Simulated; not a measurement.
# MgSe (P6_3mc): equation of state

How stiff is MgSe in PBE, and what volume does it want? The cell is scaled to several volumes.

All numbers are computed with an electronic-structure code; they aren't measurements. Logs are shortened: lines on timing, memory, paths and dates and some standing lists are left out, and cuts for length are marked.

## 1. The structure

The structure is hexagonal, space group P6_3mc (No. 186). The conventional cell has a = 4.221 Å, b = 4.221 Å, c = 6.817 Å, α = 90.00°, β = 90.00°, γ = 120.00°. Se (site symmetry 3m) is surrounded by 4 Mg at 2.57 to 2.58 Å. Mg (site symmetry 3m) is surrounded by 4 Se at 2.57 to 2.58 Å.

The cell comes from a database or a generator and needn't be the stable form of this composition.

## 2. Single point, PBE, 24.72 Å³/atom (volume scaled by 0.94)

input.yaml

```yaml
crystal:
  lattice:
    - [4.1352906405, 0.0, 0.0]
    - [-2.0676453203, 3.5812667468, 0.0]
    - [0.0, 0.0, 6.6775620933]
  atoms:
    - { symbol: Se, position: [0.3333333333, 0.6666666667, 0.37668776] }
    - { symbol: Se, position: [0.6666666667, 0.3333333333, 0.87668776] }
    - { symbol: Mg, position: [0.3333333333, 0.6666666667, 0.99831224] }
    - { symbol: Mg, position: [0.6666666667, 0.3333333333, 0.49831224] }
hamiltonian:
  xc: pbe
  pseudopotentials: { kind: paw }
kpoints:
  mp_grid: { grid: [7, 7, 4] }
scf:
  occupations: { method: fermi_dirac, width: 0.05 }
output:
  forces: true
  stress: true
  eigenvalues: true
```

Potentials or basis: built-in PAW.

On the command line:

```console
$ dft run input.yaml --threads 2 --pin off --max-ram 5120MiB --backend cpu --events-out ev --progress --plain --runs-dir out
```

What it wrote:

```text
Warning: RAYON_NUM_THREADS=2 ignored (pool sized by the plan → 2); use --threads N
Engine: dft, aarch64-unknown-linux-gnu
Pseudopotentials: kind: paw
Pseudopotential: Se, paw, valence charge 16, recommended cutoff 420 eV (normal), Se.paw
Pseudopotential: Mg, paw, valence charge 10, recommended cutoff 420 eV (normal), Mg.paw
Functional definition: PBE
  parameter kappa = 0.804
  parameter beta = 0.06672455060314922
  exchange = pbe_x(kappa = kappa, mu = beta*pi^2/3)
  correlation = pbe_c(beta = beta)
Crystal: 4 atoms, lattice volume = 98.892 Å³
Basis set: ecut = 420 eV, 1943 PW (Γ), exchange–correlation on 60×60×90 points (8 copies of the dense FFT grid, shifted against one another)
Bands: 32, of which v1, the nominal top of the filled ones, is band 26 counted from 1 (25 counted from 0)
Symmetry: 12 space group operations
Space group: P63mc (ITA 186), of the structure as read, at distance tolerance 4.6e-5 Å
k-points: 24 of 196 (time reversal used)
Non-local potential: Se, projectors of the file, l = 0: 2, l = 1: 2, l = 2: 3, l = 3: 1
Non-local potential: Mg, projectors of the file, l = 0: 3, l = 1: 2, l = 2: 1
PAW form: soft (Blöchl's): semilocal exchange-correlation on the pseudo side does not see the compensation charge
PAW one-centre angular grid: Se, 590 points (default); XC on 64 Gauss nodes
PAW one-centre angular grid: Mg, 110 points (default); XC on 64 Gauss nodes
Initial density: superposition of atomic densities (neutral atoms: chi_scale 0, normalization atom), corrected by the library's trained network
Initial wavefunctions: pseudopotential atomic-orbital guess
Functional: x = pbe(κ = 0.804, μ = 0.2195149727645171), c = pbe(β = 0.06672455060314922)
SCF iter   1: F=—  HF=-14790.688941 eV  |F-HF|=—  |Δ(HF+E_count)|=         —  Δρ=5.27e-4  dr2=2.85e-4  ethr=1.77e-3  ⟨swp⟩=6.3  Hψ=3272  notcnv=0
preconditioner: auto → Resta (q_TF=auto, 2.451 Å⁻¹)  ε∞=3.1  [insulator: Δε(μ)=2.938 eV  Ē_g=10.294 eV  σ=0.050 eV  W_gap=1.00  n_scr=22 (ndim 8)  ℏωp=14.9 eV  f_vac=0.099  D(μ)=0.00/eV (n_scr^D=0)  ε∞_Penn≈3.1]
SCF iter   2: F=—  HF=-14790.687706 eV  |F-HF|=—  |Δ(HF+E_count)|=   1.23e-3  Δρ=3.32e-4  dr2=1.33e-4  ethr=5.47e-7  ⟨swp⟩=2.8  Hψ=1625  notcnv=0
SCF iter   3: F=—  HF=-14790.687662 eV  |F-HF|=—  |Δ(HF+E_count)|=   4.47e-5  Δρ=1.76e-4  dr2=3.10e-5  ethr=2.56e-7  ⟨swp⟩=2.0  Hψ=1302  notcnv=0
automatic band count: iteration 3 solves 31 bands in place of 32: the levels show a gap, and the empty bands left out lie too high to hold charge; the band table lists the bands solved (type scf.n_extra_bands for more)
SCF iter   4: F=—  HF=-14790.687693 eV  |F-HF|=—  |Δ(HF+E_count)|=   3.14e-5  Δρ=5.71e-5  dr2=2.52e-6  ethr=5.96e-8  ⟨swp⟩=2.0  Hψ=1014  notcnv=0
SCF iter   5: F=—  HF=-14790.687696 eV  |F-HF|=—  |Δ(HF+E_count)|=   3.23e-6  Δρ=2.83e-5  dr2=6.47e-7  ethr=4.84e-9  ⟨swp⟩=2.0  Hψ=1062  notcnv=0
SCF iter   6: F=-14790.687696 eV  HF=-14790.687696 eV  |F-HF|=1.27e-8  |Δ(HF+E_count)|=   2.07e-7  Δρ=3.58e-6  dr2=1.14e-8  ethr=1.92e-10  ⟨swp⟩=5.4  Hψ=3470  notcnv=0
SCF 1 converged in 6 iterations: F = -14790.687696 eV  dr2 = 1.14e-8
SCF converged after 6 iterations
Free energy (F): -14790.687696 eV
Harris-Foulkes:  -14790.687696 eV  (|F-HF|=1.27e-8)
Internal energy: -14790.687696 eV  (E = F + TS)
E sigma→0 (E₀):  -14790.687696 eV
Fermi energy:    6.324635 eV
--- Per-component energies (eV) ---
  E_band       = -1514.630551
  E_kinetic    = 394.322429
  E_local      = -8674.954749  (includes V_loc(G=0)·N_el)
  E_nonlocal   = -1002.938469
  E_hartree    = 3829.200219
  E_xc         = -269.585434
  E_vxc        = -275.343652  (∫ρ·V_xc dr)
  E_paw        = -4405.447769  (= ΣΔE_a)
  E_vpaw       = 385.882670  (= ΣTr[D̂ρ^β])
  E_aug_tail   = -0.001213  (compensation charges beyond the density's cutoff)
  E_ewald      = -4661.282709
  E_smearing   = -0.000000  (= −TS)
  E_closure    = 0.000000  (closes the sum)
  Σ components = -14790.687696   (vs F -14790.687696, Δ=0.00e0)
--- Forces (eV/Å), atoms counted from 1 ---
  atom   1  Se    -0.00000000    -0.00000000     0.01813243
  atom   2  Se    -0.00000000    -0.00000000     0.01813243
  atom   3  Mg     0.00000000     0.00000000    -0.01817604
  atom   4  Mg    -0.00000000    -0.00000000    -0.01817604
  max |Σ_I F_I| component: 8.72e-5 eV/Å
--- Stress (GPa, compression-positive) ---
        4.619127       0.000000       0.000000
        0.000000       4.619127      -0.000000
        0.000000      -0.000000       4.528813
  P = ⅓ Tr σ = 4.5890 GPa (45.890 kbar)
--- Band table (eV; the first three rows and the last of 24) ---
  k-point 0: bands = ["-69.4709", "-69.4709", "-40.7540", "-40.7540", "-40.7539", "-40.7539", "-40.7539", "-40.7534", "-40.7485", "-40.7485", "-40.7484", "-40.7484", "-36.2287", "-36.2262", "-36.2251", "-36.2251", "-36.2246", "-36.2246", "-7.0626", "-6.3908", "1.3474", "4.2893", "4.2893", "4.7566", "4.7566", "4.8224", "7.7648", "8.9402", "11.7617", "11.7617", "12.3505"]
  k-point 1: bands = ["-69.4709", "-69.4709", "-40.7540", "-40.7540", "-40.7539", "-40.7539", "-40.7538", "-40.7534", "-40.7485", "-40.7485", "-40.7484", "-40.7484", "-36.2283", "-36.2265", "-36.2250", "-36.2250", "-36.2247", "-36.2247", "-6.9760", "-6.5033", "1.7139", "3.9950", "4.3531", "4.3531", "4.6832", "4.6832", "8.5495", "9.0914", "11.7404", "11.7404", "11.9852"]
  k-point 2: bands = ["-69.4709", "-69.4709", "-40.7539", "-40.7539", "-40.7539", "-40.7539", "-40.7536", "-40.7536", "-40.7485", "-40.7485", "-40.7485", "-40.7485", "-36.2274", "-36.2274", "-36.2248", "-36.2248", "-36.2248", "-36.2248", "-6.7524", "-6.7524", "2.6963", "2.6963", "4.5134", "4.5134", "4.5134", "4.5134", "9.2651", "9.2651", "11.9418", "11.9418", "11.9418"]
  k-point 23: bands = ["-69.4709", "-69.4709", "-40.7537", "-40.7537", "-40.7536", "-40.7536", "-40.7535", "-40.7535", "-40.7485", "-40.7485", "-40.7484", "-40.7484", "-36.2277", "-36.2277", "-36.2261", "-36.2261", "-36.2257", "-36.2257", "-6.2720", "-6.2720", "1.7643", "1.7643", "2.8590", "2.8590", "4.1996", "4.1996", "9.8704", "9.8704", "11.0633", "11.0633", "12.7098"]
```

Run time: 2.5 s. Hardware: 2 threads of Arm Neoverse V2, shared host; peak memory 0.34 GiB.

What came out:

* Free energy: -14790.6877 eV
* Pressure: 4.6 GPa
* Largest force: 0.018 eV/Å
* Band gap on the k mesh: 2.94 eV, direct

Caveat: odd divisions of the mesh miss points on the zone boundary, where band edges often lie, so the gap on the mesh can be too wide.

## 3. Single point, PBE, 25.25 Å³/atom (volume scaled by 0.96)

Edit input.yaml of step 2 so:

```diff
@@ -2,5 +2,5 @@
   lattice:
-    - [4.1352906405, 0.0, 0.0]
-    - [-2.0676453203, 3.5812667468, 0.0]
-    - [0.0, 0.0, 6.6775620933]
+    - [4.1644133651, 0.0, 0.0]
+    - [-2.0822066826, 3.6064877661, 0.0]
+    - [0.0, 0.0, 6.7245887279]
   atoms:
```

Potentials or basis: built-in PAW.

On the command line:

```console
$ dft run input.yaml --threads 2 --pin off --max-ram 5120MiB --backend cpu --events-out ev --progress --plain --runs-dir out
```

Wall time 2.8 s (2 threads of Arm Neoverse V2, shared host); peak memory 0.34 GiB.

The run converged. Its results:

- Free energy: -14790.7395 eV
- Pressure: 3.3 GPa
- Largest force: 0.016 eV/Å
- Band gap on the k mesh: 2.85 eV, direct

Caveat: odd divisions of the mesh miss points on the zone boundary, where band edges often lie, so the gap on the mesh can be too wide.

## 4. Single point, PBE, 25.78 Å³/atom (volume scaled by 0.98)

Edit input.yaml of step 3 so:

```diff
@@ -2,5 +2,5 @@
   lattice:
-    - [4.1644133651, 0.0, 0.0]
-    - [-2.0822066826, 3.6064877661, 0.0]
-    - [0.0, 0.0, 6.7245887279]
+    - [4.1931343649, 0.0, 0.0]
+    - [-2.0965671825, 3.6313608815, 0.0]
+    - [0.0, 0.0, 6.7709666674]
   atoms:
```

On the command line:

```console
$ dft run input.yaml --threads 2 --pin off --max-ram 5120MiB --backend cpu --events-out ev --progress --plain --runs-dir out
```

Run time: 2.9 s. Hardware: 2 threads of Arm Neoverse V2, shared host; peak memory 0.34 GiB.

Results (log left out):

```yaml
Free_energy: -14790.7753 eV
Pressure: 2.2 GPa
Largest_force: 0.013 eV/Å
Band_gap_on_the_k_mesh: 2.75 eV, direct
```

Caveat: odd divisions of the mesh miss points on the zone boundary, where band edges often lie, so the gap on the mesh can be too wide.

## 5. Single point, PBE, 26.30 Å³/atom

Edit input.yaml of step 4 so:

```diff
@@ -2,5 +2,5 @@
   lattice:
-    - [4.1931343649, 0.0, 0.0]
-    - [-2.0965671825, 3.6313608815, 0.0]
-    - [0.0, 0.0, 6.7709666674]
+    - [4.2214672133, 0.0, 0.0]
+    - [-2.1107336067, 3.655897848, 0.0]
+    - [0.0, 0.0, 6.81671783]
   atoms:
```

On the command line:

```console
$ dft run input.yaml --threads 2 --pin off --max-ram 5120MiB --backend cpu --events-out ev --progress --plain --runs-dir out
```

Run time: 2.8 s. Hardware: 2 threads of Arm Neoverse V2, shared host; peak memory 0.34 GiB.

It converged, with:

| Quantity | Value |
| --- | --- |
| Free energy | -14790.7968 eV |
| Pressure | 1.1 GPa |
| Largest force | 0.011 eV/Å |
| Band gap on the k mesh | 2.67 eV, direct |

Caveat: odd divisions of the mesh miss points on the zone boundary, where band edges often lie, so the gap on the mesh can be too wide.

## 6. Single point, PBE, 26.83 Å³/atom (volume scaled by 1.02)

Edit input.yaml of step 5 so:

```diff
@@ -2,5 +2,5 @@
   lattice:
-    - [4.2214672133, 0.0, 0.0]
-    - [-2.1107336067, 3.655897848, 0.0]
-    - [0.0, 0.0, 6.81671783]
+    - [4.2494247646, 0.0, 0.0]
+    - [-2.1247123823, 3.6801097976, 0.0]
+    - [0.0, 0.0, 6.8618629723]
   atoms:
@@ -21 +21,5 @@
   eigenvalues: true
+  write_density: true
+  write_potential: true
+  elf: true
+  volumetric_format: npy
```

Potentials or basis: built-in PAW.

On the command line:

```console
$ dft run input.yaml --threads 2 --pin off --max-ram 5120MiB --backend cpu --events-out ev --progress --plain --runs-dir out
```

What it wrote:

```text
Warning: RAYON_NUM_THREADS=2 ignored (pool sized by the plan → 2); use --threads N
[... 9 set-up lines as earlier in the session ...]
Crystal: 4 atoms, lattice volume = 107.308 Å³
Basis set: ecut = 420 eV, 2093 PW (Γ), exchange–correlation on 60×60×96 points (8 copies of the dense FFT grid, shifted against one another)
Bands: 32, of which v1, the nominal top of the filled ones, is band 26 counted from 1 (25 counted from 0)
[... 1 set-up line as earlier in the session ...]
Space group: P63mc (ITA 186), of the structure as read, at distance tolerance 4.8e-5 Å
k-points: 24 of 196 (time reversal used)
[... 8 set-up lines as earlier in the session ...]
SCF iter   1: F=—  HF=-14790.806388 eV  |F-HF|=—  |Δ(HF+E_count)|=         —  Δρ=6.09e-4  dr2=5.66e-4  ethr=1.77e-3  ⟨swp⟩=6.3  Hψ=3263  notcnv=0  defer=1
preconditioner: auto → Resta (q_TF=auto, 2.418 Å⁻¹)  ε∞=3.1  [insulator: Δε(μ)=2.574 eV  Ē_g=9.930 eV  σ=0.050 eV  W_gap=1.00  n_scr=22 (ndim 8)  ℏωp=14.3 eV  f_vac=0.124  D(μ)=0.00/eV (n_scr^D=0)  ε∞_Penn≈3.1]
SCF iter   2: F=—  HF=-14790.805319 eV  |F-HF|=—  |Δ(HF+E_count)|=   1.07e-3  Δρ=3.73e-4  dr2=2.36e-4  ethr=1.09e-6  ⟨swp⟩=2.3  Hψ=1592  notcnv=0  defer=1
SCF iter   3: F=—  HF=-14790.805273 eV  |F-HF|=—  |Δ(HF+E_count)|=   4.61e-5  Δρ=1.54e-4  dr2=2.55e-5  ethr=4.54e-7  ⟨swp⟩=3.0  Hψ=1348  notcnv=0  defer=1
SCF iter   4: F=—  HF=-14790.805296 eV  |F-HF|=—  |Δ(HF+E_count)|=   2.38e-5  Δρ=6.73e-5  dr2=3.88e-6  ethr=4.90e-8  ⟨swp⟩=2.0  Hψ=1302  notcnv=0  defer=1
SCF iter   5: F=—  HF=-14790.805301 eV  |F-HF|=—  |Δ(HF+E_count)|=   4.29e-6  Δρ=2.74e-5  dr2=7.56e-7  ethr=7.46e-9  ⟨swp⟩=2.0  Hψ=1062  notcnv=0  defer=1
SCF iter   6: F=-14790.805301 eV  HF=-14790.805301 eV  |F-HF|=1.75e-8  |Δ(HF+E_count)|=   4.44e-7  Δρ=4.08e-6  dr2=1.61e-8  ethr=1.92e-10  ⟨swp⟩=9.5  Hψ=5744  notcnv=0
SCF 1 converged in 6 iterations: F = -14790.805301 eV  dr2 = 1.61e-8
SCF converged after 6 iterations
Free energy (F): -14790.805301 eV
Harris-Foulkes:  -14790.805301 eV  (|F-HF|=1.75e-8)
Internal energy: -14790.805301 eV  (E = F + TS)
E sigma→0 (E₀):  -14790.805301 eV
Fermi energy:    5.361175 eV
--- Per-component energies (eV) ---
  E_band       = -1556.136871
  E_kinetic    = 390.814336
  E_local      = -8882.336057  (includes V_loc(G=0)·N_el)
  E_nonlocal   = -1002.418272
  E_hartree    = 3913.734822
  E_xc         = -267.825857
  E_vxc        = -273.002954  (∫ρ·V_xc dr)
  E_paw        = -4406.686499  (= ΣΔE_a)
  E_vpaw       = 383.333945  (= ΣTr[D̂ρ^β])
  E_aug_tail   = -0.001168  (compensation charges beyond the density's cutoff)
  E_ewald      = -4536.086606
  E_smearing   = -0.000000  (= −TS)
  E_closure    = 0.000000  (closes the sum)
  Σ components = -14790.805301   (vs F -14790.805301, Δ=0.00e0)
--- Forces (eV/Å), atoms counted from 1 ---
  atom   1  Se     0.00000000     0.00000000     0.00877103
  atom   2  Se     0.00000000    -0.00000000     0.00877103
  atom   3  Mg    -0.00000000     0.00000000    -0.00883062
  atom   4  Mg    -0.00000000    -0.00000000    -0.00883062
  max |Σ_I F_I| component: 1.19e-4 eV/Å
--- Stress (GPa, compression-positive) ---
        0.187000       0.000000      -0.000000
        0.000000       0.187000       0.000000
       -0.000000       0.000000       0.172808
  P = ⅓ Tr σ = 0.1823 GPa (1.823 kbar)
--- Band table (eV; the first three rows and the last of 24) ---
  k-point 0: bands = ["-70.4523", "-70.4523", "-41.5316", "-41.5316", "-41.5315", "-41.5315", "-41.5312", "-41.5309", "-41.5273", "-41.5273", "-41.5272", "-41.5272", "-37.2089", "-37.2074", "-37.2060", "-37.2060", "-37.2057", "-37.2057", "-7.5717", "-7.0175", "0.8636", "3.5499", "3.5499", "3.9770", "3.9770", "4.0361", "6.6166", "7.9117", "10.8100", "10.8100", "11.3542", "11.8161"]
  k-point 1: bands = ["-70.4523", "-70.4523", "-41.5316", "-41.5316", "-41.5315", "-41.5315", "-41.5312", "-41.5310", "-41.5273", "-41.5273", "-41.5272", "-41.5272", "-37.2087", "-37.2076", "-37.2059", "-37.2059", "-37.2057", "-37.2057", "-7.4989", "-7.1084", "1.1892", "3.2594", "3.6084", "3.6084", "3.9101", "3.9101", "7.3803", "8.0424", "10.8044", "10.8044", "10.9719", "11.4769"]
  k-point 2: bands = ["-70.4523", "-70.4523", "-41.5315", "-41.5315", "-41.5315", "-41.5315", "-41.5311", "-41.5311", "-41.5272", "-41.5272", "-41.5272", "-41.5272", "-37.2081", "-37.2081", "-37.2058", "-37.2058", "-37.2058", "-37.2058", "-7.3126", "-7.3126", "2.0719", "2.0719", "3.7550", "3.7550", "3.7550", "3.7550", "8.1380", "8.1380", "10.9449", "10.9449", "11.0035", "11.0035"]
  k-point 23: bands = ["-70.4523", "-70.4523", "-41.5314", "-41.5314", "-41.5313", "-41.5313", "-41.5310", "-41.5310", "-41.5273", "-41.5273", "-41.5272", "-41.5272", "-37.2082", "-37.2082", "-37.2067", "-37.2067", "-37.2064", "-37.2064", "-6.9203", "-6.9203", "1.2178", "1.2178", "2.2826", "2.2826", "3.4649", "3.4649", "8.9431", "8.9431", "10.1598", "10.1598", "11.4992", "11.4992"]
```

Run time: 4 s. Hardware: 2 threads of Arm Neoverse V2, shared host; peak memory 0.35 GiB.

What came out:

```
Free energy            : -14790.8053 eV
Pressure               : 0.2 GPa
Largest force          : 0.009 eV/Å
Band gap on the k mesh : 2.58 eV, direct
```

Caveat: odd divisions of the mesh miss points on the zone boundary, where band edges often lie, so the gap on the mesh can be too wide.

## 7. Single point, PBE, 27.35 Å³/atom (volume scaled by 1.04)

Edit input.yaml of step 6 so:

```diff
@@ -2,5 +2,5 @@
   lattice:
-    - [4.2494247646, 0.0, 0.0]
-    - [-2.1247123823, 3.6801097976, 0.0]
-    - [0.0, 0.0, 6.8618629723]
+    - [4.2770192051, 0.0, 0.0]
+    - [-2.1385096026, 3.7040072841, 0.0]
+    - [0.0, 0.0, 6.9064217727]
   atoms:
@@ -21,5 +21 @@
   eigenvalues: true
-  write_density: true
-  write_potential: true
-  elf: true
-  volumetric_format: npy
```

On the command line:

```console
$ dft run input.yaml --threads 2 --pin off --max-ram 5120MiB --backend cpu --events-out ev --progress --plain --runs-dir out
```

Run time: 2.8 s. Hardware: 2 threads of Arm Neoverse V2, shared host; peak memory 0.35 GiB.

Results (log left out):

```
Free energy            : -14790.8020 eV
Pressure               : -0.7 GPa
Largest force          : 0.007 eV/Å
Band gap on the k mesh : 2.50 eV, direct
```

Caveat: odd divisions of the mesh miss points on the zone boundary, where band edges often lie, so the gap on the mesh can be too wide.

## 8. Single point, PBE, 27.88 Å³/atom (volume scaled by 1.06)

Edit input.yaml of step 7 so:

```diff
@@ -2,5 +2,5 @@
   lattice:
-    - [4.2770192051, 0.0, 0.0]
-    - [-2.1385096026, 3.7040072841, 0.0]
-    - [0.0, 0.0, 6.9064217727]
+    - [4.3042621001, 0.0, 0.0]
+    - [-2.1521310501, 3.7276003233, 0.0]
+    - [0.0, 0.0, 6.9504129063]
   atoms:
```

On the command line:

```console
$ dft run input.yaml --threads 2 --pin off --max-ram 5120MiB --backend cpu --events-out ev --progress --plain --runs-dir out
```

Run time: 3.1 s. Hardware: 2 threads of Arm Neoverse V2, shared host; peak memory 0.34 GiB.

It converged, with:

```yaml
Free_energy: -14790.7880 eV
Pressure: -1.4 GPa
Largest_force: 0.005 eV/Å
Band_gap_on_the_k_mesh: 2.42 eV, direct
```

Caveat: odd divisions of the mesh miss points on the zone boundary, where band edges often lie, so the gap on the mesh can be too wide.

## 9. Equation of state, PBE

Potentials or basis: built-in PAW.

No new run: the results of the series are fitted here.

Results:

```
Equilibrium volume                        : 26.94 Å³/atom
Bulk modulus at fixed shape and positions : 45 GPa
Pressure derivative of the bulk modulus   : 4.1
```

Energy against volume, from the lowest point:
```csv
volume (Å³/atom),energy (meV/atom)
24.723,29.40
25.249,16.46
25.775,7.49
26.301,2.12
26.827,0.00
27.353,0.83
27.879,4.31
```

Caveat: the cell was scaled at fixed shape and fractional positions, which overstates the stiffness of a crystal with free parameters, most of all of layers and chains.
